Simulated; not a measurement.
Clean, relaxed (111) surface of GaP, space group F-43m (No. 216) (top face towards +c; atoms held fixed, by place in the list: 1, 2, 3):

```yaml
crystal:
  lattice:
    - [3.85409, 0.00000, 0.00000]
    - [-1.92704, 3.33774, 0.00000]
    - [0.00000, 0.00000, 24.08041]
  atoms:
    - { symbol: P, position: [0.00000, 0.00000, 0.35298] }
    - { symbol: Ga, position: [0.33333, 0.66667, 0.38565] }
    - { symbol: P, position: [0.33333, 0.66667, 0.48366] }
    - { symbol: Ga, position: [0.66667, 0.33333, 0.51314] }
    - { symbol: P, position: [0.66667, 0.33333, 0.61697] }
    - { symbol: Ga, position: [0.00000, 0.00000, 0.64343] }
```

The calculation used DFT r2SCAN, scalar-relativistic, plane waves, PAW. Settings: cutoff 500 eV, Γ-centred mesh 9×9×1 on the computed 6-atom cell, Gaussian smearing of 0.05 eV; no spin polarisation. A dipole correction removes the field between periodic images along c.

With the adsorbate the run is spin-polarised, so any moments that the slab's own atoms take up count into E_ads.

CH is adsorbed on the top face, one adsorbate per 12.9 Å², and relaxed from 2 starting sites (fractions of a and b). E_ads counts from the clean slab and the free adsorbate (spin-polarised where it has unpaired electrons); negative means bound. Heights count from the highest slab atom after relaxation. Δφ is the top face's. Δp counts per cell along +c. Bonded neighbours lie within 1.25 times the sum of covalent radii (1.35 for H) and, on that scale, within 12 % of the closest. With the adsorbate the cell is lengthened along c to keep the vacuum.

```csv
start,ends at,E_ads (eV),height (Å),shortest contact,Δφ (eV),Δp (e·Å),whole?
"top (Ga) at (0.00, 0.00)","(0.00, 0.00), 1 bonded neighbour (Ga)",-3.30,1.90,C–Ga 1.90 Å,+1.21,-0.159,yes
"hollow (P-P-P) at (0.33, 0.67), 1.0 Å under the top layer","(0.33, 0.67), 3 bonded neighbours (P), largest slab move 1.2 Å",-2.46,-1.65,C–P 2.24 Å,+0.37,-0.074,yes
```

Among the sites tried, the lowest end comes from the top (Ga) at (0.00, 0.00) start; other sites may lie lower.

Each end is the local minimum or symmetric point that its start leads to. This ideal cut is polar: the work functions of its two faces differ by 2.9 eV. Real polar faces reconstruct or get covered, and then bind electron donors or acceptors far more weakly. Where slab atoms move by over 1 Å the face has restacked or been rebuilt, which that row's energy includes. The slab is only 7.1 Å thick, so the energies aren't converged with thickness.

For at least one of the starts the bottom face's work function also shifts by over 0.1 eV: the slab is too thin to screen the adsorbate, so the work functions aren't converged with thickness.

The state reached may not be the lowest one.

Wall-clock times, where recorded: r2SCAN cell relaxation (2 atoms), 9.9 s on one thread; r2SCAN relaxation (4 runs, 2 to 8 atoms), 46 s to 12 min each on 2 to 4 threads. They ran on various AMD EPYC and Arm Neoverse processors (where recorded). Launch command of the longest: `dft run input.yaml --threads 2 --pin off --max-ram 5120MiB --backend cpu --events-out ev --progress --plain --runs-dir out`. This isn't a like-for-like benchmark. Some hosts were shared, and the program was a development build.
